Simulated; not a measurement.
The system is Hf2H2Pd.

```xyz
5
Lattice="-1.6204 1.6204 6.0309 1.6204 -1.6204 6.0309 1.6204 1.6204 -6.0309" Properties=species:S:1:pos:R:3 pbc="T T T"
Hf    0.0000    0.0000    4.3258
Hf    0.0000    0.0000    7.7360
Pd    0.0000    0.0000    0.0000
H     1.6204    0.0000    3.0155
H     0.0000    1.6204    3.0155
```

The cell comes from a database or a generator and needn't be the stable form of this composition.

```yaml
Program: an electronic-structure code
Task: relaxation of cell and atoms
Functional: r2SCAN
Dispersion: D4
Potentials_or_basis: built-in PAW
Cutoff: "500 eV (not typed: the program's choice for these potentials)"
k_mesh: 11 × 11 × 11
Occupations: fermi-dirac, width 0.05 eV
Spin: no spin polarisation
```

At the start: volume 12.67 Å³/atom.

Q: How do energy, volume and symmetry change on relaxing?

A: It ends after 5 steps and the volume is 12.42 Å³/atom (-2.0 %); space group I4/mmm (No. 139, to 0.05 Å).

Step by step:
| step | energy change (eV) | largest force (eV/Å) | volume (Å³) |
| --- | --- | --- | --- |
| 1 | 0.0000 | 0.1208 | 63.35 |
| 2 | -0.0139 | 0.0168 | 62.19 |
| 3 | -0.0140 | 0.0224 | 62.10 |
| 4 | -0.0141 | 0.0005 | 62.08 |
| 5 | -0.0134 | 0.0004 | 62.08 |

Final structure:
```
CELL_PARAMETERS angstrom
-1.61036 1.61036 5.98496
1.61036 -1.61036 5.98496
1.61036 1.61036 -5.98496
ATOMIC_POSITIONS crystal
Hf 0.35774 0.35774 0.00000
Hf 0.64226 0.64226 0.00000
Pd 0.00000 0.00000 0.00000
H 0.25000 0.75000 0.50000
H 0.75000 0.25000 0.50000
```

Caveat: the plane-wave basis is chosen anew once the cell has moved, so the energies of steps on either side of that aren't comparable; pairwise dispersion overbinds metals, which lowers pressure and volume; the PAW data sets come from PBE, with cores solved anew for the run's functional, which leaves a small shift of forces and pressure.

The r2SCAN+D4 cell relaxation behind this (5 atoms in its input) needed 2.5 min of wall time on 2 threads of AMD EPYC 7R43 (Zen 3), with a peak memory of 0.77 GiB. Command: `dft run input.yaml --threads 2 --pin off --max-ram 5632MiB --backend cpu --events-out ev --progress --plain --runs-dir out`. The host was shared, so the time is rough. The program was a development build.
